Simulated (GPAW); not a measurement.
**ZnPt in GPAW: the effect of functional**

Crystal: ZnPt.

```
Pt Zn
1.0
     2.86400    0.00000    0.00000
     0.00000    2.86400    0.00000
     0.00000    0.00000    3.51000
Pt Zn
1 1
Cartesian
  0.0000 0.0000 0.0000
  1.4320 1.4320 1.7550
```

Alike in all runs:

```yaml
Program: GPAW 26.7.0
Task: band structure
Cutoff: 600 eV
Basis: pw
k_mesh: 9 × 9 × 8
Occupations: fermi-dirac, width 0.05 eV
Spin: no spin polarisation
```

```csv
functional,potentials or basis,pressure (GPa)
LDA,the program's PAW data sets (release 1.2.1) made for this functional,-11.4
PBE,GPAW PAW data sets (gpaw-data 1.2.1),?
PBEsol,PAW data sets generated in the run's folder for this functional,-5.9
RPBE,the program's PAW data sets (release 1.2.1) made for this functional,6.9
revPBE,the program's PAW data sets (release 1.2.1) made for this functional,5.6
BLYP,PAW data sets generated in the run's folder for this functional,12.1
```

**Question.** What does the run with functional PBE give?

**Answer.** Pressure 2.3 GPa.

Wall time of the runs with 2 atoms in the input: LDA band structure, 41 s; PBE band structure, 43 s; BLYP band structure, 46 s; revPBE band structure, 46 s; RPBE band structure, 47 s; PBEsol band structure, 48 s. They ran on one thread of Arm Neoverse V2. This isn't a like-for-like benchmark. The hosts were shared with other jobs.
